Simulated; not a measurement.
# In2Hg5Te8 (I-4m2) by several functionals

All numbers come from a PAW code. (Simulation; no magnetic order is allowed.)

Structure: In2Hg5Te8 (I-4m2) from a database of computed structures, at its r2SCAN minimum. The symmetry is I-4m2 (No. 119, tetragonal); a = 9.148 Å, c = 12.789 Å in the conventional setting, 35.68 Å³ an atom. In is surrounded by 4 Te at 2.81–2.85 Å; Hg is surrounded by 4 Te at 2.84 Å; Hg is surrounded by 4 Te at 2.78–2.94 Å; Te is surrounded by 2 Hg at 2.78 Å and 1 In at 2.81 Å; Te is surrounded by 3 Hg at 2.84–2.94 Å and 1 In at 2.85 Å.

```xyz
15
Lattice="-4.5742 4.5742 6.3943 4.5742 -4.5742 6.3943 4.5742 4.5742 -6.3943" Properties=species:S:1:pos:R:3 pbc="T T T"
In    0.0000    0.0000    3.1668
In    0.0000    0.0000    9.6217
Hg    4.5742    0.0000    3.1971
Hg    2.5062   -2.5062    6.3943
Hg   -2.5062    2.5062    6.3943
Hg    2.0681    2.0681    0.0000
Hg    2.5062    2.5062    6.3943
Te    0.0000    2.4692    1.8200
Te    0.0000    6.6793    1.8200
Te   -2.1051    4.5742    4.5743
Te    2.1051    4.5742    4.5743
Te    0.0000    2.2803    7.9149
Te    4.5742    2.2940    1.5206
Te    2.2803    0.0000    4.8736
Te    2.2940    4.5742   -1.5206
```

Relaxed lattice by functional, symmetry kept:
```
functional  k mesh  a (Å)   c (Å)  volume (Å³/atom)
       PBE   4×4×4  9.252  12.939             36.92
    r2SCAN   4×4×4  9.148  12.789             35.68
```

Band edges at fixed r2SCAN geometry:

| level | k mesh | gap (eV) | kind | edges | least direct gap (eV) |
| --- | --- | --- | --- | --- | --- |
| PBE | 4×4×4 | 0.05 | indirect | S₀–Γ (0.80) → Γ | 0.07 |
| PBE+SOC | 4×4×4 | 0.04 | indirect | S₀–Γ (0.80) → Γ | 0.09 |
| r2SCAN | 4×4×4 | 0.38 | indirect | S₀–Γ (0.80) → Γ | 0.40 |
| HSE06 | 2×2×2 | 0.75 | indirect | S₀–Γ (0.80) → Γ | 0.76 |

All runs use a smearing of 0.02 eV.
Wave cutoffs: 420 eV, 500 eV (r2SCAN).
Points off the special ones are mesh points or PBE's searched band edges, reused at the other levels. Gaps under 0.1 eV (PBE, PBE+SOC) can't be told from a closed one: the bands may be in normal order or already inverted, which a gap's size doesn't show.

HSE06 gives an indirect gap of 0.75 eV, from S₀–Γ (0.80 of the way from S₀) to Γ; the least direct gap is 0.76 eV at Γ. Least and direct gap differ so little that the kind isn't settled. Spin-orbit coupling changes the PBE gap by -0.01 eV, to 0.04 eV. With so small a gap spin-orbit coupling can invert the bands, which the size of the gap doesn't show: the edges may have crossed and parted again.

Direct and least gap lie within 0.04 eV at some levels, so the kind of gap isn't settled.

Only the levels marked +SOC include spin-orbit coupling.

The meshes of the hybrids are coarse, so their gaps aren't converged to the digits shown.

Run times: 6 timed runs behind this (inputs of 15 atoms) took 27 s to 3 min of wall time each (median 45 s), on one NVIDIA H100 GPU, with 2 threads of AMD EPYC 7R13 (Zen 3). Among them: r2SCAN single point, 27 s; PBE band structure, 31 s; r2SCAN relaxation, 59 s; PBE relaxation, 81 s; HSE06 single point, 3 min. This isn't a like-for-like benchmark. The hosts were shared, and the program was a development build.
